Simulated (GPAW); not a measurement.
Set up this calculation in GPAW 26.7.0, as an ASE script.

```
Task                           : band structure
Functional                     : vdW-DF-cx
Potentials or basis            : JTH PAW 2.0, PBE
Cutoff                         : 600 eV
Basis                          : pw
k mesh                         : 9 × 9 × 9
Occupations                    : fermi-dirac, width 0.05 eV
Spin                           : collinear spin, ferromagnetic start, spin-orbit coupling
Starting moments               : [1.0, 0.0] μB
older calculator (legacy_gpaw) : yes
Maxiter                        : 60
Band path                      : GXMGRX,MR
Band points                    : 80
spin axis theta (degrees)      : 0
spin axis phi (degrees)        : 0
Data set                       : Ru jth, Si jth
```

Crystal: SiRu.

```
Ru Si
1.0
     2.91612    0.00000    0.00000
     0.00000    2.91612    0.00000
     0.00000    0.00000    2.91612
Ru Si
1 1
Direct
  0.00000 0.00000 0.00000
  0.50000 0.50000 0.50000
```

The cell comes from a database or a generator and needn't be the stable form of this composition.

These files were run (other wordings do the same):

run.py

```python
import numpy as np
from ase import Atoms
from ase.dft.bandgap import bandgap
from ase.io import write
from gpaw import GPAW, PW, setup_paths
from gpaw.spinorbit import soc_eigenstates

setup_paths.insert(0, '.')

atoms = Atoms(['Ru', 'Si'],
              cell=[[2.91612407, 0.0, 0.0],
                    [0.0, 2.91612407, 0.0],
                    [0.0, 0.0, 2.91612407]],
              scaled_positions=[[0.0, 0.0, 0.0],
                                [0.5, 0.5, 0.5]],
              pbc=True)
atoms.set_initial_magnetic_moments([1.0, 0.0])

calc = GPAW(mode=PW(600),
            xc={'name': 'vdW-DF-cx', 'backend': 'libvdwxc'},
            kpts={'size': (9, 9, 9), 'gamma': True},
            occupations={'name': 'fermi-dirac', 'width': 0.05},
            setups={'Ru': 'jth', 'Si': 'jth'},
            nbands=-10,
            convergence={'density': 1e-05, 'energy': 1e-05},
            maxiter=60,
            legacy_gpaw=True,
            txt='gpaw.txt')
atoms.calc = calc
energy = atoms.get_potential_energy()
forces = atoms.get_forces()
calc.write('gs.gpw')
write('result.traj', atoms)
print(f'Energy: {energy:.6f} eV')
print('Forces (eV/A):')
print(forces.round(4))
print('Moments:', calc.get_magnetic_moments().round(3))
print('Fermi level:', round(calc.get_fermi_level(), 4), 'eV')
print(f'Gap: {bandgap(calc)[0]:.4f} eV, direct: {bandgap(calc, direct=True)[0]:.4f} eV')

path = atoms.cell.bandpath('GXMGRX,MR', npoints=80, eps=1e-4)
bs_calc = calc.fixed_density(kpts=path, symmetry='off', nbands=-18,
                             convergence={'bands': 'CBM+6.0', 'eigenstates': 1e-6}, txt='bands.txt')
bs = bs_calc.band_structure()
bs.write('bs.json')
print(f'Gap on the path: {bandgap(bs_calc)[0]:.4f} eV')

soc = soc_eigenstates(bs_calc, theta=0, phi=0)
np.savetxt('soc_bands.dat', soc.eigenvalues(), fmt='%.4f')
mesh = soc_eigenstates('gs.gpw', theta=0, phi=0)
np.savetxt('soc_mesh.dat', mesh.eigenvalues(), fmt='%.4f')
print('Fermi level with spin-orbit coupling:', round(mesh.fermi_level, 4), 'eV')
```

Potentials or basis: JTH PAW 2.0, PBE, pw.

The run is started by

```console
$ OMP_NUM_THREADS=1 python run.py
```

Results of the run:

```yaml
Band_gap_along_the_path: none (metal or under the smearing width)
Net_moment: 0.00 μB per cell
```

Caveat: the program truncates these outside data sets; spin-orbit coupling was added after a scalar SCF, so levels and gaps hold it while energy, forces, pressure and moments don't; this program's spin-orbit splittings come out too wide for heavy elements; the PAW data sets were made with another functional, which shifts forces and pressure a little.

Wall time 4.9 min on 1 thread of Arm Neoverse V1 (shared host), peak memory 0.31 GiB.
